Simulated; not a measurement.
# Response of AgO to small distortions

```
CELL_PARAMETERS angstrom
0.00000 2.40800 2.40800
2.40800 0.00000 2.40800
2.40800 2.40800 0.00000
ATOMIC_POSITIONS crystal
Ag 0.00000 0.00000 0.00000
O 0.75000 0.75000 0.75000
```

Atom numbers follow the list: Ag1, O2.

The geometry is COD entry 7109246, unchecked; take it as a test cell.

All numbers below come from DFT, PBE, all-electron LAPW, scalar-relativistic.

Sampling and basis: a Γ-centred 9×9×9 k mesh, Fermi–Dirac smearing of 0.02 eV, basis error target 0.5 meV/atom, no spin polarisation.

The unchanged cell is at 17.98 GPa.

In a metal, stresses and small energies carry noise from the k mesh.

x, y and z are the Cartesian axes of the cell as listed; fractional coordinates follow a strain, and an engineering shear is twice the off-diagonal strain component.

Question: With this change (equal xy, yz and zx engineering shear strains of +3 %), what becomes of the energy and stress and forces?

Answer: Energy change +9 meV/atom; stress change (xx, yy, zz, yz, xz, xy) 0.43, 0.43, 0.43, -2.01, -2.01, -2.01 GPa, compression positive; change of the force on O2 (0.235, 0.235, 0.235) eV/Å.

Question: With this change (z strained by -2 % at fixed volume), what becomes of the energy and stress?

Answer: Energy change under 1 meV/atom; stress change (xx, yy, zz, yz, xz, xy) 0.19, 0.19, -0.63, 0.00, 0.00, 0.00 GPa, compression positive.

Question: With this change (atom 2 (O) moved by (0.0000, 0.0000, 0.1200) Å), what becomes of the energy and stress and forces?

Answer: Energy change +18 meV/atom; stress change (xx, yy, zz, yz, xz, xy) 1.17, 1.17, 0.44, 0.00, 0.00, 6.62 GPa, compression positive; change of the force on O2 (0.000, 0.000, -0.587) eV/Å.

Question: What force constant does this one finite step give for O2 along its displacement (all its periodic images move with it)?

Answer: k = −ΔF·u/|u|² = 4.89 eV/Å², so the force pulls the atom back.

Time and hardware: 4 timed runs behind this (inputs of 2 atoms) took 26 to 57 s of wall time each, on one thread (processor not recorded). The program was a development build.
